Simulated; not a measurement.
**Al2O3 with sulfur replacing O — gradients around a point defect**

Defect: sulfur replacing O, neutral cell, 40 atoms; a supercell of Al2O3 (corundum type, R-3c) built from a computed structure from the Materials Project (it need not be an observed phase), with the ions relaxed around the defect (PBE).

Space group C2 (No. 5); a = 10.3559, b = 9.6101, c = 7.0640 Å, β = 95.84°.

```csv
site,Wyckoff,site symmetry,x,y,z
Al1,4c,1,0.6484,0.9992,0.1053
Al2,4c,1,0.1444,0.9974,0.0910
Al3,4c,1,0.3907,0.7442,0.6063
Al4,4c,1,0.3998,0.2502,0.6046
Al9,4c,1,0.1449,0.9962,0.6075
Al10,4c,1,0.6690,0.0141,0.6204
Al11,4c,1,0.3973,0.2484,0.0985
Al12,4c,1,0.3977,0.7506,0.1052
S,2b,2,0.5000,0.9157,0.5000
O18,2b,2,0.5000,0.4028,0.5000
O19,4c,1,0.7503,0.1520,0.0017
O21,4c,1,0.5793,0.8235,0.1481
O22,4c,1,0.5754,0.3252,0.1510
O23,4c,1,0.8336,0.0741,0.6625
O24,4c,1,0.3198,0.0809,0.6520
O25,4c,1,0.4198,0.1789,0.3432
O26,4c,1,0.4227,0.6688,0.3454
O27,4c,1,0.1719,0.9215,0.8472
O28,4c,1,0.6790,0.9237,0.8529
O37,2a,2,0.5000,0.0944,0.0000
O38,2a,2,0.5000,0.5960,0.0000
O39,4c,1,0.2434,0.8468,0.5002
```

One atom of each set is listed; the run and its k-mesh use a cell of 40 atoms with edges of 7.06, 7.06, 7.06 Å.

Level of theory: DFT, PBE, plane waves and PAW, scalar-relativistic, 420 eV cutoff, Γ-centred 3×3×3 k-points, Fermi–Dirac smearing 0.01 eV.

C_Q = eQV_zz/h, which is 24.18 MHz for Q = 1 b and V_zz = 10²¹ V/m²; η = (V_xx − V_yy)/V_zz.

Moments used: Q(33S) = -69.40 mb; Q(27Al) = 146.6 mb; Q(17O) = -25.58 mb.

The last gradient column comes from a run on the pure host: its own cell of 10 atoms at the same lattice, PBE, 7×7×7 k-points, ions relaxed with PBE. Small differences can come from the two k-meshes.

Question: List the sites by distance from the defect with their parameters.

Answer: The run is not spin-polarised.

| site | atoms alike | distance (Å) | to the next image (Å) | V_zz (10²¹ V/m²) | η | C_Q (MHz) | V_zz (η) in the pure host |
| --- | --- | --- | --- | --- | --- | --- | --- |
| S | 1 | 0.00 | 7.06 | -2.91 | 0.56 | 4.89 | O -4.00 (0.52) |
| Al10 | 2 | 2.09 | 5.29 | -3.16 | 0.37 | -11.2 | 0.54 (0.00) |
| Al3 | 2 | 2.18 | 5.13 | -2.70 | 0.27 | -9.57 | 0.54 (0.00) |
| O26 | 2 | 2.70 | 5.22 | 3.71 | 0.89 | -2.30 | -4.00 (0.52) |
| O39 | 2 | 2.74 | 4.85 | -3.38 | 0.65 | 2.09 | -4.00 (0.52) |
| O24 | 2 | 2.75 | 4.66 | -5.84 | 0.26 | 3.61 | -4.00 (0.52) |
| O21 | 2 | 2.84 | 4.65 | -3.61 | 0.58 | 2.23 | -4.00 (0.52) |
| O25 | 2 | 2.85 | 5.13 | -5.30 | 0.08 | 3.28 | -4.00 (0.52) |
| O28 | 2 | 2.95 | 5.11 | -3.81 | 0.96 | 2.35 | -4.00 (0.52) |
| Al2 | 2 | 4.51 | 5.26 | -0.74 | 0.55 | -2.63 | 0.54 (0.00) |
| O22 | 2 | 4.75 | 4.90 | -3.84 | 0.62 | 2.38 | -4.00 (0.52) |

The nearest sites are listed, then the nearest (where missing) and the farthest of each element: 11 of 22 sites, with |V_zz| up to 4.16 on the others.

Against the pure host, among the host's own atoms, the gradient tensor moves most on Al10 at 2.09 Å, by 3.23 along its most changed direction (V_zz from 0.54 to -3.16, now along another axis); on O22, the farthest listed (4.75 Å), it moves by 0.39. On Al10, Al3, O26 and Al2 the largest value lies along another axis than in the host, so the two V_zz can't be compared directly.

The impurity has 4 Al at 2.09–2.18 Å; also 2 Al at 3.29 Å.

The defect repeats with the cell of 40 atoms, so it feels its images. O22 lies about as near to a second image as to the first, so V_zz and η there (zeros too) aren't those beside a lone defect. The relaxation keeps the site symmetry 2 of the start, so the impurity can move only along its axis; a start off the site could end lower. The cell keeps the host's lattice, and with the defect in it the PBE pressure is 10 GPa. Where η is near 1 the sign of V_zz means little.

Run times: of two timed runs behind this (inputs of 10 to 40 atoms), the shorter took 26 s of wall time and the longer 6.3 min, on one thread of Arm Neoverse N1 or Arm Neoverse V1. Launch command: `dft run input.yaml --threads 1 --pin off --max-ram 3072MiB --backend cpu --events-out ev --progress --plain --runs-dir out`. The machines were shared with other jobs. The program was a development build.
